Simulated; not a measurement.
# ⁸⁷Rb NMR of the central transition in Rb4CdBr6

Cell: a computed structure from the Materials Project (it need not be an observed phase).

Space group R-3c:H (No. 167); a = 13.1131, c = 16.3445 Å, γ = 120.00°.

| site | Wyckoff | site symmetry | x | y | z |
| --- | --- | --- | --- | --- | --- |
| Rb1 | 18e | .2 | 0.9554 | 0.6667 | 0.4167 |
| Rb7 | 6a | 32 | 0.0000 | 0.0000 | 0.7500 |
| Cd | 6b | -3. | 0.0000 | 0.0000 | 0.5000 |
| Br | 36f | 1 | 0.0301 | 0.1889 | 0.4002 |

One atom of each set is listed; the run and its k-mesh use a cell of 22 atoms with edges of 9.33, 9.33, 9.33 Å.

Method: Kohn–Sham DFT, PBE, plane waves and PAW, scalar-relativistic, 420 eV cutoff, Γ-centred 3×3×3 k-points, Fermi–Dirac smearing 0.02 eV.

⁸⁷Rb has I = 3/2 and Q = 133.5 mb (Pyykkö 2018); at 9.4 T its Larmor frequency is ν₀ = 131.4 MHz. Only the quadrupole interaction is simulated: positions count from each site's isotropic chemical shift, and shift anisotropy, dipolar and J coupling are left out.

Task: Simulate the second-order pattern (static powder, Gaussian broadening 10 kHz) of site Rb7 (6 Br at 3.37 Å).

Result: The calculation gives C_Q = -14.7 MHz and η = 0.00, so ν_Q = 7.34 MHz and the centre of gravity lies at -312 ppm (-41.0 kHz).

```
offset (kHz)  height
      -148.4       3
      -138.1      81
      -127.8     100
      -117.5      63
      -107.2      51
       -96.9      44
       -86.6      40
       -76.2      38
       -65.9      36
       -55.6      35
       -45.3      33
       -35.0      33
       -24.7      32
       -14.4      32
        -4.1      31
         6.2      26
        16.5      27
        26.8      29
        37.1      31
        47.5      36
        57.8      45
        68.1      71
        78.4      57
        88.7       2
```

An axis of threefold or higher order runs through Rb7, so V_zz lies along it and η is zero.

Without spin–orbit coupling (the program notes it for Rb) the gradients can shift by some per cent, and by up to a factor of two, as the program warns.

The run behind this (22 atoms in its input) took 36 s on one thread of Intel Xeon 6975P-C (Granite Rapids). The command was `dft run input.yaml --threads 1 --pin off --max-ram 2560MiB --backend cpu --events-out ev --progress --plain --runs-dir out`. The host was shared with other jobs. The program was a development build.
